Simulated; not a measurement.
**Field gradients along an isostructural series (Pnma)**

Method: Kohn–Sham DFT, r2SCAN, plane waves and PAW, scalar-relativistic, 500 eV cutoff. The cells come from the Materials Project (computed, not necessarily observed phases), with the atoms as given. Spin–orbit coupling is left out, which moves gradients at and beside heavy atoms (Cs) by some per cent and at some sites by far more. All compounds take space group Pnma with the same Wyckoff sites and nearly the same cell shape, and differ in the element M (K, Rb, Cs). Sites are named by their Wyckoff letter. V_zz in 10²¹ V/m².

```json
{"M": "K", "compound": "KGaH4", "source": "MP", "cell edges (Å)": "8.975, 5.509, 7.229", "first shell of Ga on c": "4 H at 1.58–1.60 Å", "Ga on c: V_zz (η)": "?", "H on d: V_zz (η)": "?", "M on c: V_zz (η)": "?"}
{"M": "Rb", "compound": "RbGaH4", "source": "MP", "cell edges (Å)": "9.718, 5.921, 7.812", "first shell of Ga on c": "4 H at 1.59–1.61 Å", "Ga on c: V_zz (η)": "-1.98 (0.49)", "H on d: V_zz (η)": "0.91 (0.01)", "M on c: V_zz (η)": "-0.79 (0.35)"}
{"M": "Cs", "compound": "CsGaH4", "source": "MP", "cell edges (Å)": "10.196, 6.105, 8.112", "first shell of Ga on c": "4 H at 1.59–1.61 Å", "Ga on c: V_zz (η)": "-1.92 (0.47)", "H on d: V_zz (η)": "0.92 (0.01)", "M on c: V_zz (η)": "-1.44 (0.12)"}
```

(1) Estimate the values withheld for KGaH4.

Results:

(1) Ga on c: -1.95 (0.33); H on d: 0.93 (0.02); K on c: 0.48 (0.99). Where η is near 1 the sign of V_zz means little.

Time and hardware: 3 timed runs behind this (inputs of 24 atoms) took 55 s to 2.5 min of wall time each, on one thread of various Arm Neoverse and Intel Xeon processors. Launch command: `dft run input.yaml --threads 1 --pin off --max-ram 2560MiB --backend cpu --events-out ev --progress --plain --runs-dir out`. The hosts were shared, so the times are rough. The program was a development build.
